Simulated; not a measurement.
Input of a run:

input.yaml

```yaml
crystal:
  lattice:
    - [0.0, 3.2724613356, 3.2724613356]
    - [3.2724613356, 0.0, 3.2724613356]
    - [3.2724613356, 3.2724613356, 0.0]
  atoms:
    - { symbol: Sb, position: [0.0, 0.0, 0.0] }
    - { symbol: Li, position: [0.25, 0.25, 0.25] }
    - { symbol: Li, position: [0.75, 0.75, 0.75] }
    - { symbol: Li, position: [0.5, 0.5, 0.5] }
kpoints:
  mp_grid: { grid: [7, 7, 7] }
scf:
  occupations: { method: fermi_dirac, width: 0.05 }
hamiltonian:
  xc: pbe
  pseudopotentials: { kind: all_electron, lapw: { basis_error: 0.002 } }
output: {}
phonons:
  method: fd
  supercell: [1, 1, 1]
```

Potentials or basis: all-electron LAPW, scalar-relativistic.

The run is started by

```sh
$ dft run input.yaml --threads 2 --pin off --max-ram 6144MiB --backend cpu --events-out ev --progress --plain --runs-dir out
```

(1) Predict the highest phonon frequency at Γ, LO-TO splitting left out.

(2) What does it give for the band gap on the k mesh?

## Answers

(1) 332 cm⁻¹.

(2) 0.81 eV, indirect (least direct gap 2.30 eV).

Caveat: spin-orbit coupling is left out, which moves the levels of the heavy elements; an odd mesh through Γ misses points on the zone boundary, where band edges often lie.

The PBE phonon run behind this took 5.5 s on 2 threads of AMD EPYC 9B45 (Zen 5), with a peak memory of 0.37 GiB. The host was shared, so the time is rough. The program was a development build.
